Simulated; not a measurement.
## Ta₂Ni (I4/mcm)

The calculation used DFT r2SCAN, scalar-relativistic, plane waves, PAW.

Settings: cutoff 500 eV, Γ-centred mesh 10×10×10 on the computed 6-atom cell, Gaussian smearing of 0.10 eV; no spin polarisation.

The structure is relaxed at this level of theory with its symmetry kept. Whether it is the stable form of this composition wasn't checked.

```
Ta Ni
1.0
    -3.09427    3.09427    2.42108
     3.09427   -3.09427    2.42108
     3.09427    3.09427   -2.42108
Ta Ni
4 2
Direct
  0.15903 0.65903 0.81806
  0.65903 0.84097 0.50000
  0.84097 0.34097 0.18194
  0.34097 0.15903 0.50000
  0.75000 0.75000 0.00000
  0.25000 0.25000 0.00000
```

| Quantity | Value |
| --- | --- |
| Space group | I4/mcm (No. 140) |
| Volume per atom | 104.3 bohr³ |
| Formation energy from the elements' standard states (uncorrected) | -0.253 eV/atom |
| Generalised Kohn–Sham band gap | none (metal) |
| Density of states at the Fermi level | 5.09 states/eV per cell |
| Löwdin character within 0.5 eV of the Fermi level | Ta 5d 68 %, Ni 3d 17 %, unprojected 9 % |
| Bader charges (e) | Ta (4 in the cell) 0.64, Ni (2 in the cell) -1.29 |

Spin-orbit coupling is left out, which matters for the bands of heavy elements. Spin polarisation was left out, and a magnetic state may lie lower.

A ferromagnetic start lost its moments in a first run, so spin was left out; other magnetic orders weren't tried.

Cost: 1 run of about 4.4 core-minutes, on Arm Neoverse V2 (shared hosts).